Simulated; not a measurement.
# Zr5Sc2O13: gradients and densities at the nuclei, part 2 of 2

Aim: the electric field gradients, contact densities and, where there is spin, contact fields at the nuclei of Zr5Sc2O13, and how far they depend on positions and on the level of theory. The cell is a computed entry of the Materials Project. Planned: a single point, then r2SCAN.

DFT, PBE, plane-wave PAW, default files, scalar-relativistic, as far as a step names no other. Earlier steps stand in the parts before.

## (3) Functional r2SCAN

input.yaml reads:

```yaml
crystal:
  lattice:
    - [4.839989073, 2.7943689942, 5.8621153613]
    - [-4.839989073, 2.7943689942, 5.8621153613]
    - [0.0, -5.5887379883, 5.8621153613]
  atoms:
    - { symbol: Zr, position: [0.004407, 0.004407, 0.004407] }
    - { symbol: Zr, position: [0.134949, 0.547546, 0.286004] }
    - { symbol: Zr, position: [0.286004, 0.134949, 0.547546] }
    - { symbol: Zr, position: [0.097972, 0.789196, 0.602351] }
    - { symbol: Zr, position: [0.547546, 0.286004, 0.134949] }
    - { symbol: Zr, position: [0.602351, 0.097972, 0.789196] }
    - { symbol: Zr, position: [0.449564, 0.710532, 0.867062] }
    - { symbol: Zr, position: [0.789196, 0.602351, 0.097972] }
    - { symbol: Zr, position: [0.710532, 0.867062, 0.449564] }
    - { symbol: Zr, position: [0.867062, 0.449564, 0.710532] }
    - { symbol: Sc, position: [0.211312, 0.394906, 0.904482] }
    - { symbol: Sc, position: [0.394906, 0.904482, 0.211312] }
    - { symbol: Sc, position: [0.500275, 0.500275, 0.500275] }
    - { symbol: Sc, position: [0.904482, 0.211312, 0.394906] }
    - { symbol: O, position: [0.021942, 0.40216, 0.173303] }
    - { symbol: O, position: [0.047035, 0.333749, 0.507731] }
    - { symbol: O, position: [0.173303, 0.021942, 0.40216] }
    - { symbol: O, position: [0.04758, 0.257911, 0.868631] }
    - { symbol: O, position: [0.40216, 0.173303, 0.021942] }
    - { symbol: O, position: [0.333749, 0.507731, 0.047035] }
    - { symbol: O, position: [0.257911, 0.868631, 0.04758] }
    - { symbol: O, position: [0.35675, 0.35675, 0.35675] }
    - { symbol: O, position: [0.282212, 0.683156, 0.387166] }
    - { symbol: O, position: [0.507731, 0.047035, 0.333749] }
    - { symbol: O, position: [0.127854, 0.952464, 0.746184] }
    - { symbol: O, position: [0.387166, 0.282212, 0.683156] }
    - { symbol: O, position: [0.314427, 0.61794, 0.716551] }
    - { symbol: O, position: [0.683156, 0.387166, 0.282212] }
    - { symbol: O, position: [0.61794, 0.716551, 0.314427] }
    - { symbol: O, position: [0.868631, 0.04758, 0.257911] }
    - { symbol: O, position: [0.488592, 0.953035, 0.667623] }
    - { symbol: O, position: [0.716551, 0.314427, 0.61794] }
    - { symbol: O, position: [0.643541, 0.643541, 0.643541] }
    - { symbol: O, position: [0.746184, 0.127854, 0.952464] }
    - { symbol: O, position: [0.667623, 0.488592, 0.953035] }
    - { symbol: O, position: [0.603855, 0.826178, 0.971869] }
    - { symbol: O, position: [0.952464, 0.746184, 0.127854] }
    - { symbol: O, position: [0.826178, 0.971869, 0.603855] }
    - { symbol: O, position: [0.953035, 0.667623, 0.488592] }
    - { symbol: O, position: [0.971869, 0.603855, 0.826178] }
kpoints:
  mp_grid: { grid: [3, 3, 3] }
scf:
  occupations: { method: fermi_dirac, width: 0.02 }
hamiltonian:
  xc: r2scan
  pseudopotentials: { kind: paw }
output:
  forces: true
  stress: true
  populations: true
  efg:
    quadrupole_moments_barn: { Zr: -0.176, Sc: -0.22, O: -0.02558 }
    contact_densities: true
```

Started as:

```console
$ dft run input.yaml --threads 1 --pin off --max-ram 2560MiB --backend cpu --events-out ev --progress --plain --runs-dir out
```

Log:

```text
Warning: RAYON_NUM_THREADS=1 ignored (pool sized by the plan → 1); use --threads N
Zr: output.efg is read without spin–orbit coupling, which moves field gradients at and beside such atoms by some per cent and up to a factor of two; PAW files take it under magnetization.noncollinear and magnetization.spin_orbit
Engine: dft, x86_64-unknown-linux-gnu
Pseudopotentials: kind: paw
Pseudopotential: Zr, paw, valence charge 12, recommended cutoff 500 eV (meta_gga), Zr.paw
Pseudopotential: Sc, paw, valence charge 11, recommended cutoff 500 eV (meta_gga), Sc.paw
Pseudopotential: O, paw, valence charge 6, recommended cutoff 500 eV (meta_gga), O.paw
Functional definition: r2SCAN
  parameter k0 = 0.174
  parameter k1 = 0.065
  parameter a1 = 4.9479
  exchange = r2scan_x(k0 = k0, k1 = k1, a1 = a1)
  correlation = r2scan_c
Crystal: 40 atoms, lattice volume = 475.701 Å³
Basis set: ecut = 500 eV, 12069 PW (Γ), exchange–correlation on 240×240×240 points (64 copies of the dense FFT grid, shifted against one another)
Bands: 200, of which v1, the nominal top of the filled ones, is band 160 counted from 1 (159 counted from 0)
Symmetry: 3 space group operations
Space group: R3 (ITA 146), of the structure as read, at distance tolerance 7.8e-5 Å
k-points: 6 of 27 (time reversal used)
Non-local potential: Zr, projectors of the file, l = 0: 3, l = 1: 2, l = 2: 2, l = 3: 2
Non-local potential: Sc, projectors of the file, l = 0: 3, l = 1: 2, l = 2: 3, l = 3: 1
Non-local potential: O, projectors of the file, l = 0: 2, l = 1: 2, l = 2: 1
PAW form: soft (Blöchl's): semilocal exchange-correlation on the pseudo side does not see the compensation charge
PAW frozen core: Zr, regenerated for the run's functional (the file was generated under x = pbe(κ = 0.804, μ = 0.2195149727645171), c = pbe(β = 0.06672455060314922))
PAW frozen core: Sc, regenerated for the run's functional (the file was generated under x = pbe(κ = 0.804, μ = 0.2195149727645171), c = pbe(β = 0.06672455060314922))
PAW frozen core: O, regenerated for the run's functional (the file was generated under x = pbe(κ = 0.804, μ = 0.2195149727645171), c = pbe(β = 0.06672455060314922))
PAW one-centre angular grid: Zr, 590 points (default); XC on 160 Gauss nodes
PAW one-centre angular grid: Sc, 590 points (default); XC on 160 Gauss nodes
PAW one-centre angular grid: O, 302 points (default); XC on 160 Gauss nodes
Initial density: superposition of atomic densities (neutral atoms: chi_scale 0, normalization atom), corrected by the library's trained network
Initial wavefunctions: pseudopotential atomic-orbital guess
Functional: x = r2scan, c = r2scan; τ floored in thin density (d = 2e-4 eV/Å³)
SCF iter   1: F=—  HF=-65376.552669 eV  |F-HF|=—  |Δ(HF+E_count)|=         —  Δρ=1.62e-2  dr2=1.55e0  dr2_τ=2.23e0  ethr=1.77e-3  ⟨swp⟩=5.5  Hψ=4458  notcnv=0  defer=107
preconditioner: auto → Resta (q_TF=auto, 2.554 Å⁻¹)  ε∞=3.7  [insulator: Δε(μ)=4.595 eV  Ē_g=17.715 eV  σ=0.020 eV  W_gap=1.00  n_scr=136 (ndim 8)  ℏωp=29.1 eV  f_vac=0.023  D(μ)=0.00/eV (n_scr^D=0)  ε∞_Penn≈3.7]
SCF iter   2: F=—  HF=-65377.230788 eV  |F-HF|=—  |Δ(HF+E_count)|=   6.78e-1  Δρ=7.03e-3  dr2=9.86e-2  dr2_τ=5.89e-2  ethr=4.84e-4  ⟨swp⟩=2.0  Hψ=2003  notcnv=0  defer=206
SCF iter   3: F=—  HF=-65377.225975 eV  |F-HF|=—  |Δ(HF+E_count)|=   4.81e-3  Δρ=3.02e-3  dr2=2.46e-2  dr2_τ=2.83e-3  ethr=3.08e-5  ⟨swp⟩=2.8  Hψ=1896  notcnv=0  defer=206
SCF iter   4: F=—  HF=-65377.225175 eV  |F-HF|=—  |Δ(HF+E_count)|=   8.00e-4  Δρ=6.06e-4  dr2=1.00e-3  dr2_τ=2.42e-4  ethr=7.70e-6  ⟨swp⟩=2.0  Hψ=1762  notcnv=0  defer=206
SCF iter   5: F=—  HF=-65377.225367 eV  |F-HF|=—  |Δ(HF+E_count)|=   1.91e-4  Δρ=2.39e-4  dr2=2.18e-4  dr2_τ=4.28e-5  ethr=3.13e-7  ⟨swp⟩=2.0  Hψ=1618  notcnv=0  defer=206
SCF iter   6: F=—  HF=-65377.225379 eV  |F-HF|=—  |Δ(HF+E_count)|=   1.21e-5  Δρ=6.31e-5  dr2=1.43e-5  dr2_τ=2.19e-6  ethr=6.80e-8  ⟨swp⟩=2.0  Hψ=1618  notcnv=0  defer=206
SCF iter   7: F=—  HF=-65377.224873 eV  |F-HF|=—  |Δ(HF+E_count)|=   5.06e-4  Δρ=1.72e-5  dr2=1.23e-6  dr2_τ=1.41e-7  ethr=4.48e-9  ⟨swp⟩=2.0  Hψ=2042  notcnv=0  defer=206
SCF iter   8: F=—  HF=-65377.224873 eV  |F-HF|=—  |Δ(HF+E_count)|=   3.77e-7  Δρ=1.04e-5  dr2=4.49e-7  dr2_τ=6.21e-8  ethr=3.86e-10  ⟨swp⟩=2.0  Hψ=1618  notcnv=0  defer=206
SCF iter   9: F=-65377.224873 eV  HF=-65377.224873 eV  |F-HF|=3.60e-9  |Δ(HF+E_count)|=   6.79e-8  Δρ=2.04e-6  dr2=1.72e-8  dr2_τ=2.76e-9  ethr=3.13e-11  ⟨swp⟩=10.2  Hψ=5671  notcnv=0
SCF 1 converged in 9 iterations: F = -65377.224873 eV  dr2 = 1.72e-8
SCF converged after 9 iterations
Free energy (F): -65377.224873 eV
Harris-Foulkes:  -65377.224873 eV  (|F-HF|=3.60e-9)
Internal energy: -65377.224873 eV  (E = F + TS)
E sigma→0 (E₀):  -65377.224873 eV
Fermi energy:    11.767651 eV
--- Per-component energies (eV) ---
[... 16 lines left out ...]
--- Forces (eV/Å), atoms counted from 1 ---
  atom   1  Zr     0.00000000    -0.00000000    -0.05006041
  atom   2  Zr     0.19235980     0.04183989     0.01673617
  atom   3  Zr    -0.13241431     0.14566853     0.01673617
  atom   4  Zr     0.00412541     0.01238884     0.05859554
  atom   5  Zr    -0.05994549    -0.18750842     0.01673617
  atom   6  Zr    -0.01279176    -0.00262171     0.05859554
  atom   7  Zr     0.05007649     0.12671438    -0.07914786
  atom   8  Zr     0.00866634    -0.00976713     0.05859554
  atom   9  Zr     0.08469963    -0.10672470    -0.07914786
  atom  10  Zr    -0.13477611    -0.01998968    -0.07914786
  atom  11  Sc    -0.00166131    -0.01854106     0.02992442
  atom  12  Sc    -0.01522637     0.01070926     0.02992442
  atom  13  Sc     0.00000000     0.00000000     0.03002063
  atom  14  Sc     0.01688768     0.00783179     0.02992442
  atom  15  O     -0.19783111     0.02020687     0.20140576
  atom  16  O     -0.06720333    -0.06467218     0.16192912
  atom  17  O      0.08141589    -0.18143020     0.20140576
  atom  18  O     -0.04482394    -0.19914874    -0.16847527
  atom  19  O      0.11641521     0.16122333     0.20140576
  atom  20  O     -0.02240608     0.09053588     0.16192912
  atom  21  O     -0.15005590     0.13839304    -0.16847527
  atom  22  O      0.00000000    -0.00000000    -0.25939950
  atom  23  O     -0.09852750    -0.10984882    -0.02558524
  atom  24  O      0.08960942    -0.02586371     0.16192912
  atom  25  O     -0.09049086     0.05493315    -0.05229598
  atom  26  O      0.14439562    -0.03040291    -0.02558524
  atom  27  O     -0.16401214     0.06802606     0.03123029
  atom  28  O     -0.04586812     0.14025173    -0.02558524
  atom  29  O      0.14091837     0.10802565     0.03123029
  atom  30  O      0.19487984     0.06075570    -0.16847527
  atom  31  O     -0.08351330     0.04796275     0.02453573
  atom  32  O      0.02309378    -0.17605171     0.03123029
  atom  33  O      0.00000000     0.00000000     0.20698792
  atom  34  O     -0.00232807    -0.10583396    -0.05229598
  atom  35  O      0.00021969    -0.09630601     0.02453573
  atom  36  O      0.05811413    -0.02463358    -0.17468225
  atom  37  O      0.09281893     0.05090081    -0.05229598
  atom  38  O     -0.05039037    -0.03801153    -0.17468225
  atom  39  O      0.08329361     0.04834326     0.02453573
  atom  40  O     -0.00772376     0.06264510    -0.17468225
  max |Σ_I F_I| component: 5.99e-5 eV/Å
--- Stress (GPa, compression-positive) ---
       -7.691145      -0.000000      -0.000000
        0.000000      -7.691145       0.000000
        0.000000       0.000000      -7.611953
  P = ⅓ Tr σ = -7.6647 GPa (-76.647 kbar)
--- PAW observables at the nuclei: V_zz in 10²¹ V/m², potentials from the cell's mean, atoms counted from 1 ---
  atom   1  Zr V_zz =   +13.951459   η = 0.0000   by run symmetry: allowed   C_q = -59.3727 MHz
            electrostatic potential = -5923.812615 V   contact ρ = 490170.115192 e/Å³
  atom   2  Zr V_zz =   +10.761935   η = 0.3807   by run symmetry: allowed   C_q = -45.7991 MHz
            electrostatic potential = -5923.315693 V   contact ρ = 490167.405741 e/Å³
  atom   3  Zr V_zz =   +10.761935   η = 0.3807   by run symmetry: allowed   C_q = -45.7991 MHz
            electrostatic potential = -5923.315693 V   contact ρ = 490167.405751 e/Å³
  atom   4  Zr V_zz =    -4.267552   η = 0.2405   by run symmetry: allowed   C_q = +18.1613 MHz
            electrostatic potential = -5923.552761 V   contact ρ = 490167.649518 e/Å³
  atom   5  Zr V_zz =   +10.761935   η = 0.3807   by run symmetry: allowed   C_q = -45.7991 MHz
            electrostatic potential = -5923.315693 V   contact ρ = 490167.405748 e/Å³
  atom   6  Zr V_zz =    -4.267552   η = 0.2405   by run symmetry: allowed   C_q = +18.1613 MHz
            electrostatic potential = -5923.552761 V   contact ρ = 490167.649488 e/Å³
  atom   7  Zr V_zz =   +11.562892   η = 0.4043   by run symmetry: allowed   C_q = -49.2077 MHz
            electrostatic potential = -5923.311758 V   contact ρ = 490167.336215 e/Å³
  atom   8  Zr V_zz =    -4.267552   η = 0.2405   by run symmetry: allowed   C_q = +18.1613 MHz
            electrostatic potential = -5923.552761 V   contact ρ = 490167.649502 e/Å³
  atom   9  Zr V_zz =   +11.562892   η = 0.4043   by run symmetry: allowed   C_q = -49.2077 MHz
            electrostatic potential = -5923.311758 V   contact ρ = 490167.336220 e/Å³
  atom  10  Zr V_zz =   +11.562892   η = 0.4043   by run symmetry: allowed   C_q = -49.2077 MHz
            electrostatic potential = -5923.311758 V   contact ρ = 490167.336212 e/Å³
  atom  11  Sc V_zz =    -2.499993   η = 0.1101   by run symmetry: allowed   C_q = +13.2989 MHz
            electrostatic potential = -2370.746657 V   contact ρ = 48501.956894 e/Å³
  atom  12  Sc V_zz =    -2.499993   η = 0.1101   by run symmetry: allowed   C_q = +13.2989 MHz
            electrostatic potential = -2370.746657 V   contact ρ = 48501.956893 e/Å³
  atom  13  Sc V_zz =    +4.537800   η = 0.0000   by run symmetry: allowed   C_q = -24.1392 MHz
            electrostatic potential = -2370.486510 V   contact ρ = 48501.634316 e/Å³
  atom  14  Sc V_zz =    -2.499993   η = 0.1101   by run symmetry: allowed   C_q = +13.2989 MHz
            electrostatic potential = -2370.746657 V   contact ρ = 48501.956894 e/Å³
  atom  15  O  V_zz =    +1.540234   η = 0.7553   by run symmetry: allowed   C_q = -0.9527 MHz
            electrostatic potential = -626.992843 V   contact ρ = 2151.698554 e/Å³
  atom  16  O  V_zz =    +1.382151   η = 0.3998   by run symmetry: allowed   C_q = -0.8549 MHz
            electrostatic potential = -626.679995 V   contact ρ = 2151.442911 e/Å³
  atom  17  O  V_zz =    +1.540234   η = 0.7553   by run symmetry: allowed   C_q = -0.9527 MHz
            electrostatic potential = -626.992843 V   contact ρ = 2151.698554 e/Å³
  atom  18  O  V_zz =    +1.616667   η = 0.4913   by run symmetry: allowed   C_q = -0.9999 MHz
            electrostatic potential = -627.261635 V   contact ρ = 2151.846688 e/Å³
  atom  19  O  V_zz =    +1.540234   η = 0.7553   by run symmetry: allowed   C_q = -0.9527 MHz
            electrostatic potential = -626.992843 V   contact ρ = 2151.698554 e/Å³
  atom  20  O  V_zz =    +1.382151   η = 0.3998   by run symmetry: allowed   C_q = -0.8549 MHz
            electrostatic potential = -626.679995 V   contact ρ = 2151.442911 e/Å³
  atom  21  O  V_zz =    +1.616667   η = 0.4913   by run symmetry: allowed   C_q = -0.9999 MHz
            electrostatic potential = -627.261635 V   contact ρ = 2151.846688 e/Å³
  atom  22  O  V_zz =    +1.212876   η = 0.0000   by run symmetry: allowed   C_q = -0.7502 MHz
            electrostatic potential = -627.108149 V   contact ρ = 2151.831168 e/Å³
  atom  23  O  V_zz =    -1.475377   η = 0.5497   by run symmetry: allowed   C_q = +0.9126 MHz
            electrostatic potential = -627.103939 V   contact ρ = 2151.666600 e/Å³
  atom  24  O  V_zz =    +1.382151   η = 0.3998   by run symmetry: allowed   C_q = -0.8549 MHz
            electrostatic potential = -626.679995 V   contact ρ = 2151.442911 e/Å³
  atom  25  O  V_zz =    -1.938704   η = 0.8345   by run symmetry: allowed   C_q = +1.1991 MHz
            electrostatic potential = -627.135851 V   contact ρ = 2151.779121 e/Å³
  atom  26  O  V_zz =    -1.475377   η = 0.5497   by run symmetry: allowed   C_q = +0.9126 MHz
            electrostatic potential = -627.103939 V   contact ρ = 2151.666600 e/Å³
  atom  27  O  V_zz =    -1.727972   η = 0.2157   by run symmetry: allowed   C_q = +1.0688 MHz
            electrostatic potential = -627.086742 V   contact ρ = 2151.604032 e/Å³
  atom  28  O  V_zz =    -1.475377   η = 0.5497   by run symmetry: allowed   C_q = +0.9126 MHz
            electrostatic potential = -627.103939 V   contact ρ = 2151.666600 e/Å³
  atom  29  O  V_zz =    -1.727972   η = 0.2157   by run symmetry: allowed   C_q = +1.0688 MHz
            electrostatic potential = -627.086742 V   contact ρ = 2151.604032 e/Å³
  atom  30  O  V_zz =    +1.616667   η = 0.4913   by run symmetry: allowed   C_q = -0.9999 MHz
            electrostatic potential = -627.261635 V   contact ρ = 2151.846688 e/Å³
  atom  31  O  V_zz =    -1.555445   η = 0.8105   by run symmetry: allowed   C_q = +0.9621 MHz
            electrostatic potential = -626.533957 V   contact ρ = 2151.383960 e/Å³
  atom  32  O  V_zz =    -1.727972   η = 0.2157   by run symmetry: allowed   C_q = +1.0688 MHz
            electrostatic potential = -627.086742 V   contact ρ = 2151.604032 e/Å³
  atom  33  O  V_zz =    +1.090592   η = 0.0000   by run symmetry: allowed   C_q = -0.6746 MHz
            electrostatic potential = -627.153874 V   contact ρ = 2151.786146 e/Å³
  atom  34  O  V_zz =    -1.938704   η = 0.8345   by run symmetry: allowed   C_q = +1.1991 MHz
            electrostatic potential = -627.135851 V   contact ρ = 2151.779121 e/Å³
  atom  35  O  V_zz =    -1.555445   η = 0.8105   by run symmetry: allowed   C_q = +0.9621 MHz
            electrostatic potential = -626.533957 V   contact ρ = 2151.383960 e/Å³
  atom  36  O  V_zz =    +1.829653   η = 0.2485   by run symmetry: allowed   C_q = -1.1317 MHz
            electrostatic potential = -626.893348 V   contact ρ = 2151.597444 e/Å³
  atom  37  O  V_zz =    -1.938704   η = 0.8345   by run symmetry: allowed   C_q = +1.1991 MHz
            electrostatic potential = -627.135851 V   contact ρ = 2151.779121 e/Å³
  atom  38  O  V_zz =    +1.829653   η = 0.2485   by run symmetry: allowed   C_q = -1.1317 MHz
            electrostatic potential = -626.893348 V   contact ρ = 2151.597444 e/Å³
  atom  39  O  V_zz =    -1.555445   η = 0.8105   by run symmetry: allowed   C_q = +0.9621 MHz
            electrostatic potential = -626.533957 V   contact ρ = 2151.383960 e/Å³
  atom  40  O  V_zz =    +1.829653   η = 0.2485   by run symmetry: allowed   C_q = -1.1317 MHz
            electrostatic potential = -626.893348 V   contact ρ = 2151.597444 e/Å³
--- Band table (eV; the first three rows and the last of 6) ---
[... 4 lines left out ...]
--- Löwdin populations: 40 sites ---
  site symbol       q [e]
[... 40 lines left out ...]
  spilling = 0.004205 (of n_electrons = 320.000000)
```

Wall time 1.8 min (1 thread of Intel Xeon 6975P-C (Granite Rapids), shared host); peak memory 1.9 GiB.

At the end: gap on the mesh 4.23 eV, largest force 0.283 eV/Å, pressure -7.7 GPa.

Beside the values of step 2 (V_zz in 10²¹ V/m²; 10 of 16 rows, with the four largest changes of size):

```
site       atoms  V_zz, PBE  V_zz, r2SCAN  η, PBE  η, r2SCAN
 Zr1           1      13.95         13.95    0.00       0.00
 Zr2     2, 3, 5      10.56         10.76    0.38       0.38
 Zr4     4, 6, 8      -4.24         -4.27    0.24       0.24
 Zr7    7, 9, 10      11.38         11.56    0.40       0.40
Sc11  11, 12, 14      -2.47         -2.50    0.12       0.11
Sc13          13       4.53          4.54    0.00       0.00
 O15  15, 17, 19       1.49          1.54    0.73       0.76
 O16  16, 20, 24       1.32          1.38    0.36       0.40
 O18  18, 21, 30       1.42          1.62    0.53       0.49
 O25  25, 34, 37      -1.81         -1.94    0.82       0.83
```

The sizes of the gradients above 0.15 moved by 2.4 % in the median, 13 % at the site that moves most (small gradients counted from 0.15; O18, 1.42 to 1.62). The cutoff follows the datasets, from 420 to 500 eV.

## (4) From gradients to spectra (values of step 2)

⁴⁵Sc (I = 7/2, Q = -220.0 mb) at 11.7 T, Larmor frequency 121.2 MHz. Second-order quadrupolar shifts of the central transition; chemical shifts are not computed, so all sites share one zero.

```
site  count  C_Q (MHz)     η  ν_Q (MHz)  δ_QIS (ppm)
Sc11      3       13.2  0.12      0.940        -30.2
Sc13      1      -24.1  0.00       1.72       -100.6
```

⁴⁵Sc central transition, under fast magic-angle spinning:

kHz, intensity and a bar:
```
    -31.7          0 
    -30.3          1 
    -28.9          1 
    -27.5          1 
    -26.1          1 
    -24.7          1 
    -23.3          1 
    -21.9          1 
    -20.5          1 
    -19.1         11 ###
    -17.7         10 ###
    -16.3          8 ##
    -14.9          7 ##
    -13.5          6 ##
    -12.0          6 ##
    -10.6          7 ##
     -9.2         11 ###
     -7.8         17 #####
     -6.4         41 ############
     -5.0        100 ##############################
     -3.6         71 #####################
     -2.2         93 ############################
     -0.8         43 #############
      0.6          0
```

## (5) Outcome

The summary covers parts 1 to 2.

| quantity | value |
| --- | --- |
| state (step 2) | gap on the mesh 3.76 eV, largest force 0.255 eV/Å, pressure -4.0 GPa |
| V_zz by site, step 2 (10²¹ V/m²) | Zr1 13.95, Sc13 4.53, O25 -1.81 (the largest of each element) |
| largest C_Q in size, step 2 | 59.3 MHz, ⁹¹Zr at Zr1 |
| step 3 (functional r2SCAN) against step 2 | 2.4 % in the median, 13 % at the site that moves most (small gradients counted from 0.15; O18, 1.42 to 1.62) |

What this shows: The largest gradient sits at Zr1 (6 O at 2.11–2.15 Å). The atoms are not relaxed at this level (largest force 0.26 eV/Å). Going from PBE to r2SCAN moves the gradients by up to 13 % at the worst site (2.4 % in the median). At 11.7 T the ⁴⁵Sc line of the largest coupling listed spans about 26 kHz under magic-angle spinning and 64 kHz static, from the quadrupolar part alone (no shift anisotropy). The program warns that gradients near heavy atoms lack spin–orbit coupling.

The gaps are Kohn-Sham values of a semilocal functional, not quasiparticle or optical gaps. Such gaps usually fall short of the measured ones.
